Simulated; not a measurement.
Here is a calculation.

Contents of input.yaml:

```yaml
crystal:
  lattice:
    - [4.314, 0.0, 0.0]
    - [-2.157, 3.7360335919, 0.0]
    - [0.0, 0.0, 5.512]
  atoms:
    - { symbol: Au, position: [0.0, 0.0, 0.5] }
    - { symbol: Au, position: [0.0, 0.0, 0.0] }
    - { symbol: Sn, position: [0.6666666667, 0.3333333333, 0.75] }
    - { symbol: Sn, position: [0.3333333333, 0.6666666667, 0.25] }
hamiltonian:
  xc: blyp
  pseudopotentials: { kind: paw }
kpoints:
  mp_grid: { grid: [7, 7, 5] }
scf:
  occupations: { method: fermi_dirac, width: 0.05 }
output:
  forces: true
  stress: true
  write_density: true
  write_potential: true
  elf: true
  volumetric_format: npy
relax:
  f_tol: 0.01
  max_steps: 40
  cell: { stress_tol: 0.05 }
```

Potentials or basis: built-in PAW.

Command:

```sh
$ dft run input.yaml --threads 2 --pin off --max-ram 5632MiB --backend cpu --events-out ev --progress --plain --runs-dir out
```

(1) What does it give for the band gap on the k mesh?

(2) What does it give for the relaxed volume?

(3) What does it give for the space group after relaxing (to 0.05 Å)?

(4) Predict the relaxed cell.

Answers

(1) none (metal or under the smearing width).

(2) 26.09 Å³/atom.

(3) P6_3/mmc (No. 194).

(4) a = 4.543 Å, b = 4.543 Å, c = 5.838 Å, α = 90.00°, β = 90.00°, γ = 120.00°.

Caveat: the volume moved by over 15 %; the volume moved by +17 % from the deposited cell, more than functionals usually miss; the PAW data sets come from PBE, with cores solved anew for the run's functional, which leaves a small shift of forces and pressure.

Cost: the BLYP cell relaxation behind this (4 atoms in its input) took 4.5 s (wall time) on 2 threads of AMD EPYC 9R45 (Zen 5), with a peak memory of 0.51 GiB. The host was shared with other jobs. The program was a development build.
